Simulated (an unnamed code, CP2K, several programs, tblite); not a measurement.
Energy against volume for SrCd2Sb2 (started from an entry of an open crystallographic database), at fixed shape and fractional coordinates, computed by several methods (PBE and r2SCAN, where shown, with plane waves in the unnamed code); the cell shown is that of r2SCAN. With free coordinates or axes held, a curve is too stiff, and on another method's shape its minimum isn't the method's own volume. The symmetry is P-3m1 (No. 164, trigonal); conventional cell a = 4.752 Å, c = 7.876 Å, 30.80 Å³ an atom. Around Sr lie 6 Sb at 3.38 Å; around Cd lie 4 Sb at 2.89–2.99 Å; around Sb lie 4 Cd at 2.89–2.99 Å and 3 Sr at 3.38 Å. Spin-unpolarised throughout; all numbers are computed. Energies count from each curve's lowest point; fits are third-order Birch-Murnaghan.

```cif
data_structure
_symmetry_space_group_name_H-M 'P-3m1'
_symmetry_Int_Tables_number 164
_cell_length_a 4.7515
_cell_length_b 4.7515
_cell_length_c 7.8756
_cell_angle_alpha 90.000
_cell_angle_beta 90.000
_cell_angle_gamma 120.000
_cell_volume 153.99
loop_
_atom_site_label
_atom_site_type_symbol
_atom_site_symmetry_multiplicity
_atom_site_Wyckoff_symbol
_atom_site_fract_x
_atom_site_fract_y
_atom_site_fract_z
_atom_site_occupancy
Sr1 Sr 1 a 0.00000 0.00000 0.00000 1
Cd1 Cd 2 d 0.33333 0.66667 0.63134 1
Sb1 Sb 2 d 0.33333 0.66667 0.25164 1
```

PBE, on the shape of its own relaxed cell:
```
V (Å³/atom)  E (meV/atom)
     29.532         15.70
     30.475          3.70
     31.417          0.00
     32.360          3.35
     33.302         12.69
```
V₀ = 31.41 Å³ an atom and B₀ = 40 GPa.

PBE/DZVP (CP2K), on the shape of the cell shown:

| V (Å³/atom) | E (meV/atom) |
| --- | --- |
| 27.102 | 121.87 |
| 28.949 | 40.39 |
| 30.797 | 4.18 |
| 32.645 | 0.00 |
| 34.493 | 18.86 |

V₀ = 31.98 Å³ an atom and B₀ = 38 GPa.

r2SCAN, on the shape of its own relaxed cell:

| V (Å³/atom) | E (meV/atom) |
| --- | --- |
| 28.949 | 17.49 |
| 29.873 | 4.09 |
| 30.797 | 0.00 |
| 31.721 | 3.78 |
| 32.645 | 14.23 |

V₀ = 30.79 Å³ an atom and B₀ = 45 GPa.

light PBE (260 eV, its own mesh), on the shape of the cell shown:
```
V (Å³/atom)  E (meV/atom)
     28.334         85.79
     29.565         37.89
     30.797          0.00
     32.029         20.47
     33.261         13.51
     34.493         27.27
```
The points scatter about a smooth fit, as a low cutoff and a light mesh can make them, so no fit is quoted.

GFN2-xTB (tblite), on the shape of the cell shown, as a cluster of 20 atoms at the zone centre:
```
V (Å³/atom)  E (meV/atom)
     27.102          0.00
     28.949        302.94
     30.797        548.87
     32.645        793.81
     34.493       1014.32
```
The lowest point is an end point, so the minimum isn't bracketed.

Wall times, where recorded: PBE single point in the unnamed code (11 runs, 5 atoms), 1.6 to 10 s each on 2 threads; r2SCAN single point in the unnamed code (5 runs, 5 atoms), 17 to 20 s each on 2 threads. They ran on Arm Neoverse N1. Each time covers all that its run computed. The hosts were shared, and the unnamed code was a development build.
